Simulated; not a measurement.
## TiAl2: clamped-ion strain scan

The calculation used an electronic-structure code, DFT PBEsol, scalar-relativistic, plane waves, PAW. Settings: plane waves to 420 eV, k-mesh 14×14×12 (Γ-centred), Gaussian smearing 0.15 eV. No spin polarisation. Energies are free energies at this smearing, counted from the undisturbed cell; pressure is positive in compression.

Reference structure (relaxed at this level; it needn't be the usual structure):

```
CELL_PARAMETERS angstrom
1.95033 -6.02628 0.00000
1.95033 6.02628 0.00000
0.00000 0.00000 3.97242
ATOMIC_POSITIONS crystal
Ti 0.65622 0.34378 0.00000
Ti 0.34378 0.65622 0.00000
Al 0.00000 0.00000 0.00000
Al 0.82710 0.17290 0.50000
Al 0.17290 0.82710 0.50000
Al 0.50000 0.50000 0.50000
```

The cell is strained by ε times the Voigt pattern (0, 0, 0, 1, 0, 0) (xx, yy, zz, yz, xz, xy; engineering shear) with fractional coordinates fixed. The cell is metallic on the mesh throughout.

```
      ε  ΔE (meV/atom) stress summed along the pattern (GPa, tension positive) pressure (GPa)
-0.0200            2.0                                                    -2.09             0.1
-0.0100            0.5                                                    -1.04             0.0
 0.0000            0.0                                                     0.00             0.0
 0.0050            0.1                                                     0.52             0.0
 0.0150            1.1                                                     1.57             0.0
```

Time and hardware: 5 of the runs behind this (PBEsol single point; inputs of 6 atoms) took 42 s to 2.3 min of wall time each (median 2.2 min), on 1 to 2 threads of Arm Neoverse N1 or Intel Xeon at 2.5 GHz (Skylake/Cascade Lake). Launch command of the longest: `dft run input.yaml --threads 1 --pin off --max-ram 2560MiB --backend cpu --events-out ev --progress --plain --runs-dir out`. The hosts were shared with other jobs. The program was a development build.
